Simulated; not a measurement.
This run on Cu2S needs a look.

Contents of run.py:

```python
import json

import ase.io
import numpy as np

import dft as az

atoms = ase.io.read("Cu2S.cif")
atoms.info.pop("occupancy", None)

calculation = (
    az.Crystal.from_ase(atoms)
    .calculation()
    .basis(cutoff=50.0)
    .kpoints(8, 8, 8)
    .functional("pbe", dispersion="d4")
    .pseudopotentials(kind="paw", partial_waves="polarizable")
    .scf(max_iterations=80)
    .occupations(method="fermi_dirac", width=0.05)
    .forces()
    .stress()
    .band_table(publish=True)
)
outcome = calculation.run(threads=2, events_out="events.jsonl")

report = outcome.report
for line in open("events.jsonl"):
    event = json.loads(line)
    if event["event"] == "scf_iter":
        d = event["data"]
        print(f"SCF {d['iter']:3d}  HF = {d['harris_foulkes_ev']:.6f} eV  dr2 = {d['dr2_ev']:.2e} eV")
    elif event["event"] in ("relax_step", "md_step"):
        d = event["data"]
        print(f"{event['event']} {d['step']:3d}  E = {d['lagrangian_ev']:.6f} eV")
np.set_printoptions(precision=5, suppress=True, linewidth=110)
print("converged:", report["converged"], "after", report["n_iterations"], "iterations")
print(f"free energy {report['free_energy_ev']:.6f} eV, Fermi level {report['fermi_energy_ev']:.4f} eV")
for key in ("band_edges_ev", "magnetization_mub", "site_moments_mub", "site_moments_nc_mub", "forces_ev_ang",
                "stress_gpa"):
    if report.get(key) is not None:
        print(key, np.array(report[key]), sep="\n")
```

Contents of Cu2S.cif:

```cif
data_Cu2S
_cell_length_a 3.92653284
_cell_length_b 3.92653284
_cell_length_c 3.92653284
_cell_angle_alpha 60.00000000
_cell_angle_beta 60.00000000
_cell_angle_gamma 60.00000000
_space_group_name_H-M_alt 'P1'
_space_group_name_Hall 'P 1'
_space_group_IT_number 1
loop_
_space_group_symop_operation_xyz
'x,y,z'
loop_
_atom_site_label
_atom_site_type_symbol
_atom_site_symmetry_multiplicity
_atom_site_Wyckoff_symbol
_atom_site_fract_x
_atom_site_fract_y
_atom_site_fract_z
_atom_site_occupancy
Cu1 Cu 1 a 0.2500000000 0.2500000000 0.2500000000 1
Cu2 Cu 1 a 0.7500000000 0.7500000000 0.7500000000 1
S1 S 1 a 0.0000000000 0.0000000000 0.0000000000 1
```

Potentials or basis: built-in PAW polarizable.

Launch:

```console
$ python run.py
```

Output:

```text
DeckWarning: basis.ecutwfc = 50 eV is below the records' recommended 420 eV, and the density's cutoff is lower with it unless basis.ecutrho_ratio is high enough to keep the records' density cutoff: compare with a run at a higher cutoff
PlacementWarning: RAYON_NUM_THREADS=2 ignored (pool sized by the plan → 2); use plan(threads=…)
SCF   1  HF = -12842.986741 eV  dr2 = 3.30e+03 eV
SCF   2  HF = -10478.829540 eV  dr2 = 7.19e+02 eV
SCF   3  HF = -9787.991434 eV  dr2 = 1.41e+00 eV
SCF   4  HF = -9787.363888 eV  dr2 = 5.03e-02 eV
SCF   5  HF = -9787.338759 eV  dr2 = 2.65e-03 eV
SCF   6  HF = -9787.337072 eV  dr2 = 8.14e-05 eV
SCF   7  HF = -9787.287346 eV  dr2 = 9.95e-06 eV
SCF   8  HF = -9787.287341 eV  dr2 = 3.53e-07 eV
SCF   9  HF = -9787.287341 eV  dr2 = 3.80e-08 eV
converged: True after 9 iterations
free energy -9787.287341 eV, Fermi level 36.6586 eV
magnetization_mub
0.0
forces_ev_ang
[[ 0.  0.  0.]
 [-0. -0.  0.]
 [ 0.  0. -0.]]
stress_gpa
[[-10306.51588      0.          -0.     ]
 [     0.      -10306.51588      0.     ]
 [    -0.           0.      -10306.51588]]
```

Question: How did it end, and where is the flaw?

Answer: The run converged. The input holds a flaw that was put in on purpose: a cutoff far too low (basis.ecutwfc = 50 eV). The program doesn't stop on it, so the numbers can't be trusted though the run ends normally.

Time and hardware: the run behind this (3 atoms in its input) needed 1.6 s (wall time) on 2 threads of Arm Neoverse V1. The host was shared, and the program was a development build.
